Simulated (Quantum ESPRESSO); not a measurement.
# IrPt (R-3m) in Quantum ESPRESSO: notebook

The runs below take IrPt through band structure, single point, equation of state, with PBEsol, LDA.

All numbers are computed with Quantum ESPRESSO 7.5; they aren't measurements. Logs are shortened: lines on timing, memory, paths and dates and some standing lists are left out, and cuts for length are marked.

## (1) The structure

It takes space group R-3m (No. 166, trigonal). The conventional cell has a = 2.785 Å, b = 2.785 Å, c = 13.499 Å, α = 90.00°, β = 90.00°, γ = 120.00°. Pt (site symmetry -3m) has 6 Ir at 2.77 Å and 6 Pt at 2.78 Å as nearest neighbours. Ir (site symmetry -3m) has 6 Pt at 2.77 Å and 6 Ir at 2.78 Å as nearest neighbours.

The cell comes from a database or a generator and needn't be the stable form of this composition.

## (2) Band structure, PBEsol

Input file pw.in:

```
&CONTROL
  calculation = 'scf'
  prefix = 'pwscf'
  outdir = './tmp'
  pseudo_dir = './pseudo'
  tprnfor = .true.
  tstress = .true.
  disk_io = 'low'
/
&SYSTEM
  ibrav = 0
  celldm(1) = 8
  nat = 2
  ntyp = 2
  ecutwfc = 45
  ecutrho = 360
  nbnd = 23
  occupations = 'smearing'
  smearing = 'fd'
  degauss = 0.00367493
/
&ELECTRONS
  conv_thr = 4d-10
  electron_maxstep = 120
  mixing_beta = 0.5
/
ATOMIC_SPECIES
Pt   195.0840 pt_pbesol_v1.4.uspp.F.UPF
Ir   192.2170 ir_pbesol_v1.2.uspp.F.UPF
CELL_PARAMETERS alat
  0.3289127141652   0.1898978440578   1.0628993534655
 -0.3289127141652   0.1898978440578   1.0628993534655
  0.0000000000000  -0.3797956881392   1.0628993534655
ATOMIC_POSITIONS crystal
Pt     0.5000000000    0.5000000000    0.5000000000
Ir     0.0000000000    0.0000000000    0.0000000000
K_POINTS automatic
11 11 11 0 0 0
```

Input file bands.in:

```
&CONTROL
  calculation = 'bands'
  prefix = 'pwscf'
  outdir = './tmp'
  pseudo_dir = './pseudo'
  disk_io = 'low'
  verbosity = 'high'
/
&SYSTEM
  ibrav = 0
  celldm(1) = 8
  nat = 2
  ntyp = 2
  ecutwfc = 45
  ecutrho = 360
  nbnd = 23
  occupations = 'smearing'
  smearing = 'fd'
  degauss = 0.00367493
/
&ELECTRONS
  conv_thr = 1d-08
  electron_maxstep = 120
  mixing_beta = 0.5
  diago_full_acc = .true.
  startingwfc = 'random'
/
ATOMIC_SPECIES
Pt   195.0840 pt_pbesol_v1.4.uspp.F.UPF
Ir   192.2170 ir_pbesol_v1.2.uspp.F.UPF
CELL_PARAMETERS alat
  0.3289127141652   0.1898978440578   1.0628993534655
 -0.3289127141652   0.1898978440578   1.0628993534655
  0.0000000000000  -0.3797956881392   1.0628993534655
ATOMIC_POSITIONS crystal
Pt     0.5000000000    0.5000000000    0.5000000000
Ir     0.0000000000    0.0000000000    0.0000000000
K_POINTS crystal
60
 0.0000000000  0.0000000000  0.0000000000 1
 0.0625000000  0.0000000000  0.0000000000 1
 0.1250000000  0.0000000000  0.0000000000 1
 0.1875000000  0.0000000000  0.0000000000 1
 0.2500000000  0.0000000000  0.0000000000 1
 0.3125000000  0.0000000000  0.0000000000 1
 0.3750000000  0.0000000000  0.0000000000 1
 0.4375000000  0.0000000000  0.0000000000 1
 0.5000000000  0.0000000000  0.0000000000 1
 0.5000000000  0.0375892638 -0.0375892638 1
 0.5000000000  0.0751785275 -0.0751785275 1
 0.5000000000  0.1127677913 -0.1127677913 1
 0.5000000000  0.1503570550 -0.1503570550 1
 0.5000000000  0.1879463188 -0.1879463188 1
 0.8120536812  0.5000000000  0.1879463188 1
 0.7773810500  0.5000000000  0.2226189500 1
 0.7427084187  0.5000000000  0.2572915813 1
 0.7080357875  0.5000000000  0.2919642125 1
 0.6733631562  0.5000000000  0.3266368438 1
 0.6386905250  0.5000000000  0.3613094750 1
 0.6040178937  0.5000000000  0.3959821063 1
 0.5693452625  0.5000000000  0.4306547375 1
 0.5346726312  0.5000000000  0.4653273688 1
 0.5000000000  0.5000000000  0.5000000000 1
 0.3750000000  0.3750000000  0.3750000000 1
 0.2500000000  0.2500000000  0.2500000000 1
 0.1250000000  0.1250000000  0.1250000000 1
 0.0000000000  0.0000000000  0.0000000000 1
 0.0312702872  0.0000000000 -0.0312702872 1
 0.0625405744  0.0000000000 -0.0625405744 1
 0.0938108617  0.0000000000 -0.0938108617 1
 0.1250811489  0.0000000000 -0.1250811489 1
 0.1563514361  0.0000000000 -0.1563514361 1
 0.1876217233  0.0000000000 -0.1876217233 1
 0.2188920105  0.0000000000 -0.2188920105 1
 0.2501622977  0.0000000000 -0.2501622977 1
 0.2814325850  0.0000000000 -0.2814325850 1
 0.3127028722  0.0000000000 -0.3127028722 1
 0.3439731594  0.0000000000 -0.3439731594 1
 0.6560268406  0.3439731594  0.0000000000 1
 0.6248214725  0.3751785275  0.0000000000 1
 0.5936161044  0.4063838956  0.0000000000 1
 0.5624107362  0.4375892638  0.0000000000 1
 0.5312053681  0.4687946319  0.0000000000 1
 0.5000000000  0.5000000000  0.0000000000 1
 0.6560268406  0.6560268406  0.1879463188 1
 0.6404241566  0.6404241566  0.2191516869 1
 0.6248214725  0.6248214725  0.2503570550 1
 0.6092187884  0.6092187884  0.2815624231 1
 0.5936161044  0.5936161044  0.3127677913 1
 0.5780134203  0.5780134203  0.3439731594 1
 0.5624107362  0.5624107362  0.3751785275 1
 0.5468080522  0.5468080522  0.4063838956 1
 0.5312053681  0.5312053681  0.4375892638 1
 0.5156026841  0.5156026841  0.4687946319 1
 0.5000000000  0.5000000000  0.5000000000 1
 0.5000000000  0.0000000000  0.0000000000 1
 0.6040178937  0.1146577198  0.1146577198 1
 0.7080357875  0.2293154396  0.2293154396 1
 0.8120536812  0.3439731594  0.3439731594 1
```

Potentials or basis: GBRV 1.5 PBEsol.

Command:

```sh
> OMP_NUM_THREADS=1 mpirun -n 2 pw.x -nk 2 -in pw.in > pw.out
> OMP_NUM_THREADS=1 mpirun -n 2 pw.x -nk 2 -in bands.in > bands.out
```

pw.out:

```text
This program is part of the open-source Quantum ESPRESSO suite
     for quantum simulation of materials; please cite
         "P. Giannozzi et al., J. Phys.:Condens. Matter 21 395502 (2009);
         "P. Giannozzi et al., J. Phys.:Condens. Matter 29 465901 (2017);
         "P. Giannozzi et al., J. Chem. Phys. 152 154105 (2020);
     in publications or presentations arising from this work. More details at

     Message from routine setup:
     using ibrav=0 with symmetry is DISCOURAGED, use correct ibrav instead

     K-points division:     npool     =       2
     Subspace diagonalization in iterative solution of the eigenvalue problem:
     a serial algorithm will be used

     G-vector sticks info
     --------------------
     sticks:   dense  smooth     PW     G-vecs:    dense   smooth      PW
     Sum        1303     655    227                23517     8341    1749

     Using Slab Decomposition

     bravais-lattice index     =            0
     lattice parameter (alat)  =       8.0000  a.u.
     unit-cell volume          =     203.9455 (a.u.)^3
     number of atoms/cell      =            2
     number of atomic types    =            2
     number of electrons       =        31.00
     number of Kohn-Sham states=           23
     kinetic-energy cutoff     =      45.0000  Ry
     charge density cutoff     =     360.0000  Ry
     scf convergence threshold =      4.0E-10
     mixing beta               =       0.5000
     number of iterations used =            8  plain     mixing
     Exchange-correlation= SLA  PW   PSX  PSC
                           (   1   4  10   8   0   0   0)

     celldm(1)=   8.000000  celldm(2)=   0.000000  celldm(3)=   0.000000
     celldm(4)=   0.000000  celldm(5)=   0.000000  celldm(6)=   0.000000

     crystal axes: (cart. coord. in units of alat)
               a(1) = (   0.328913   0.189898   1.062899 )
               a(2) = (  -0.328913   0.189898   1.062899 )
               a(3) = (   0.000000  -0.379796   1.062899 )

     reciprocal axes: (cart. coord. in units 2 pi/alat)
               b(1) = (  1.520160  0.877665  0.313608 )
               b(2) = ( -1.520160  0.877665  0.313608 )
               b(3) = (  0.000000 -1.755330  0.313608 )

     PseudoPot. # 1 for Pt read from file:
     pt_pbesol_v1.4.uspp.F.UPF
     Pseudo is Ultrasoft + core correction, Zval = 16.0
     Generated by new atomic code, or converted to UPF format
     Using radial grid of  985 points,  6 beta functions with:
                l(1) =   0
                l(2) =   0
                l(3) =   1
                l(4) =   1
                l(5) =   2
                l(6) =   2
     Q(r) pseudized with  8 coefficients,  rinner =    1.300   1.300   1.300
                                                       1.300   1.300

     PseudoPot. # 2 for Ir read from file:
     ir_pbesol_v1.2.uspp.F.UPF
     Pseudo is Ultrasoft + core correction, Zval = 15.0
     Generated by new atomic code, or converted to UPF format
     Using radial grid of  983 points,  7 beta functions with:
                l(1) =   0
                l(2) =   0
                l(3) =   1
                l(4) =   1
                l(5) =   1
                l(6) =   2
                l(7) =   2
     Q(r) pseudized with  8 coefficients,  rinner =    1.400   1.400   1.400
                                                       1.400   1.400

     atomic species   valence    mass     pseudopotential
     Pt               16.00   195.08400     Pt( 1.00)
     Ir               15.00   192.21700     Ir( 1.00)

     12 Sym. Ops., with inversion, found

   Cartesian axes

     site n.     atom                  positions (alat units)
         1        Pt     tau(   1) = (   0.0000000  -0.0000000   1.5943490  )
         2        Ir     tau(   2) = (   0.0000000   0.0000000   0.0000000  )

     number of k points=   146  Fermi-Dirac smearing, width (Ry)=  0.0037

     Number of k-points >= 100: set verbosity='high' to print them.

     Dense  grid:    23517 G-vectors     FFT dimensions: (  60,  60,  60)

     Smooth grid:     8341 G-vectors     FFT dimensions: (  40,  40,  40)

     Initial potential from superposition of free atoms

     starting charge      30.0000, renormalised to      31.0000

     negative rho (up, down):  5.606E-01 0.000E+00
     Starting wfcs are   24 randomized atomic wfcs

     Self-consistent Calculation

     iteration #  1     ecut=    45.00 Ry     beta= 0.50
     Davidson diagonalization with overlap
     ethr =  1.00E-02,  avg # of iterations =  4.9

     negative rho (up, down):  5.036E-01 0.000E+00

     total energy              =    -391.81423315 Ry
     estimated scf accuracy    <       1.65294947 Ry

     iteration #  2     ecut=    45.00 Ry     beta= 0.50
     Davidson diagonalization with overlap
     ethr =  5.33E-03,  avg # of iterations =  2.0

     negative rho (up, down):  4.916E-01 0.000E+00

     total energy              =    -391.79702653 Ry
     estimated scf accuracy    <       1.25297936 Ry

     iteration #  3     ecut=    45.00 Ry     beta= 0.50
     Davidson diagonalization with overlap
     ethr =  4.04E-03,  avg # of iterations =  1.8

     negative rho (up, down):  4.952E-01 0.000E+00

     total energy              =    -391.93220454 Ry
     estimated scf accuracy    <       2.71138494 Ry

     iteration #  4     ecut=    45.00 Ry     beta= 0.50
     Davidson diagonalization with overlap
     ethr =  4.04E-03,  avg # of iterations =  1.0

     negative rho (up, down):  4.928E-01 0.000E+00

     total energy              =    -392.19809155 Ry
     estimated scf accuracy    <       0.03363929 Ry

     iteration #  5     ecut=    45.00 Ry     beta= 0.50
     Davidson diagonalization with overlap
     ethr =  1.09E-04,  avg # of iterations =  3.8

     negative rho (up, down):  4.906E-01 0.000E+00

     total energy              =    -392.20041704 Ry
     estimated scf accuracy    <       0.00087767 Ry

     iteration #  6     ecut=    45.00 Ry     beta= 0.50
     Davidson diagonalization with overlap
     ethr =  2.83E-06,  avg # of iterations =  6.9

     negative rho (up, down):  4.908E-01 0.000E+00

     total energy              =    -392.20050668 Ry
     estimated scf accuracy    <       0.00002974 Ry

     iteration #  7     ecut=    45.00 Ry     beta= 0.50
     Davidson diagonalization with overlap
     ethr =  9.59E-08,  avg # of iterations =  1.7

     negative rho (up, down):  4.908E-01 0.000E+00

     total energy              =    -392.20051026 Ry
     estimated scf accuracy    <       0.00000254 Ry

     iteration #  8     ecut=    45.00 Ry     beta= 0.50
     Davidson diagonalization with overlap
     ethr =  8.20E-09,  avg # of iterations =  1.3

     negative rho (up, down):  4.908E-01 0.000E+00

     total energy              =    -392.20051049 Ry
     estimated scf accuracy    <       0.00000073 Ry

     iteration #  9     ecut=    45.00 Ry     beta= 0.50
     Davidson diagonalization with overlap
     ethr =  2.35E-09,  avg # of iterations =  1.0

     negative rho (up, down):  4.908E-01 0.000E+00

     total energy              =    -392.20051059 Ry
     estimated scf accuracy    <       0.00000018 Ry

     iteration # 10     ecut=    45.00 Ry     beta= 0.50
     Davidson diagonalization with overlap
     ethr =  5.72E-10,  avg # of iterations =  1.1

     negative rho (up, down):  4.909E-01 0.000E+00

     total energy              =    -392.20051061 Ry
     estimated scf accuracy    <          5.5E-10 Ry

     iteration # 11     ecut=    45.00 Ry     beta= 0.50
     Davidson diagonalization with overlap
     ethr =  1.76E-12,  avg # of iterations =  4.3

     negative rho (up, down):  4.909E-01 0.000E+00

     total energy              =    -392.20051061 Ry
     estimated scf accuracy    <          4.8E-10 Ry

     iteration # 12     ecut=    45.00 Ry     beta= 0.50
     Davidson diagonalization with overlap
     ethr =  1.55E-12,  avg # of iterations =  1.0

     negative rho (up, down):  4.909E-01 0.000E+00

     End of self-consistent calculation

     Number of k-points >= 100: set verbosity='high' to print the bands.

     the Fermi energy is    22.5908 ev

!    total energy              =    -392.20051061 Ry
     estimated scf accuracy    <          9.2E-13 Ry
     smearing contrib. (-TS)   =      -0.00203698 Ry
     internal energy E=F+TS    =    -392.19847362 Ry

     The total energy is F=E-TS. E is the sum of the following terms:
     one-electron contribution =     -31.65442031 Ry
     hartree contribution      =      43.39507827 Ry
     xc contribution           =    -106.76740118 Ry
     ewald contribution        =    -297.17173040 Ry

     convergence has been achieved in  12 iterations

     negative rho (up, down):  4.909E-01 0.000E+00

     Forces acting on atoms (cartesian axes, Ry/au):

     atom    1 type  1   force =     0.00000000    0.00000000    0.00000000
     atom    2 type  2   force =     0.00000000    0.00000000    0.00000000

     Total force =     0.000000     Total SCF correction =     0.000000

     Computing stress (Cartesian axis) and pressure

     negative rho (up, down):  4.909E-01 0.000E+00
          total   stress  (Ry/bohr**3)                   (kbar)     P=     -123.74
  -0.00087201  -0.00000000   0.00000000         -128.28       -0.00        0.00
   0.00000000  -0.00087201  -0.00000000            0.00     -128.28       -0.00
   0.00000000  -0.00000000  -0.00077952            0.00       -0.00     -114.67

=------------------------------------------------------------------------------=
   JOB DONE.
=------------------------------------------------------------------------------=
```

Wall time 1.7 min (2 MPI ranks of Arm Neoverse V1, shared host); peak memory 0.32 GiB.

What came out:

- Free energy: -5336.1598 eV
- Pressure: -12.4 GPa
- Band gap on the k mesh: none (metal or under the smearing width)

Levels at the corners of the path, in eV from the Fermi level:
| point | band 13 | band 14 | band 15 | band 16 | band 17 | band 18 | band 19 | band 20 |
| --- | --- | --- | --- | --- | --- | --- | --- | --- |
| Γ | -3.63 | -1.44 | -1.44 | -0.53 | 0.48 | 0.48 | 6.32 | 11.03 |
| L | -2.54 | -1.64 | -0.11 | 1.03 | 2.85 | 3.60 | 7.21 | 7.80 |
| B1 | -1.90 | -1.74 | -0.19 | 0.31 | 5.11 | 5.31 | 6.20 | 6.69 |
| B | -1.90 | -1.74 | -0.19 | 0.31 | 5.11 | 5.31 | 6.20 | 6.69 |
| Z | -2.97 | -2.97 | -1.82 | -1.82 | -0.77 | -0.77 | 11.02 | 13.13 |
| Γ | -3.63 | -1.44 | -1.44 | -0.53 | 0.48 | 0.48 | 6.32 | 11.03 |
| X | -2.00 | -1.51 | -0.36 | 0.23 | 4.67 | 5.69 | 5.75 | 8.45 |
| Q | -2.00 | -1.51 | -0.36 | 0.23 | 4.67 | 5.69 | 5.75 | 8.45 |
| F | -0.15 | 0.25 | 0.56 | 0.96 | 1.13 | 1.66 | 6.11 | 9.23 |
| P1 | -0.48 | -0.19 | 0.13 | 1.00 | 1.64 | 2.00 | 6.00 | 10.02 |
| Z | -2.97 | -2.97 | -1.82 | -1.82 | -0.77 | -0.77 | 11.02 | 13.13 |
| L | -2.54 | -1.64 | -0.11 | 1.03 | 2.85 | 3.60 | 7.21 | 7.80 |
| P | -0.48 | -0.19 | 0.13 | 1.00 | 1.64 | 2.00 | 6.00 | 10.02 |

Caveat: spin-orbit coupling is left out, which moves the levels of the heavy elements.

[end of part 1 of 2]
